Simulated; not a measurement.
**Al$_{3}$Cu: strain energy, fitted**

Al$_{3}$Cu, P4/mmm, a = 2.803 Å, c = 7.676 Å. The structure is a Materials Project entry; whether it is the stable form wasn't checked. The program: PBE, PAW, 420 eV, Γ-centred 18×18×8 mesh on 4 atoms, Gaussian smearing 0.10 eV; no spin polarisation. Series: uniaxial strain along c, with a, b and atoms relaxed; x is the strain in per cent. y is the free energy over the unstrained cell, V0 = 15.077 Å³/atom.

| x (%) | y (meV/atom) |
| --- | --- |
| -3.0 | ? |
| -2.0 | 2.83 |
| -1.0 | 0.66 |
| 0.0 | 0.00 |
| 1.0 | 0.86 |
| 2.0 | 3.46 |
| 3.0 | 7.63 |

Fit y = c2 x² + c3 x³ to the other rows, turn c2 into a modulus, and predict the missing energy.

Least squares on the rows shown. y = 0.7694 x² + 0.02828 x³. In eV per unit strain² c2 is 7.694; this is Young's modulus along the axis (E = ½ Y V0 ε²): 2 × 7.694 × 160.2 / (15.077) = 164 GPa. With a term in x⁴ added, the coefficient of x² becomes 0.8206, 7 % more, which shows how far this figure hangs on the form. At x = -3.0 the fit asked for gives 6.16 meV/atom. The run gave 6.56 meV/atom, so the fit is 0.40 meV/atom too low, 5.2 % of the span of the series, against an rms of 0.09 meV/atom on the fitted rows. The row lies outside the fitted range. With a term in x⁴ added, a fit to the same known rows predicts 5.54 meV/atom, further off still.

Wall-clock times with 4 atoms in the input, where recorded: PBE single point, 6.7 s; PBE cell relaxation (6 runs), 23 to 33 s each. They ran on one thread of Intel Xeon 6975P-C (Granite Rapids). The times give a sense of scale, and aren't a controlled comparison. The hosts were shared with other jobs. The program was a development build.
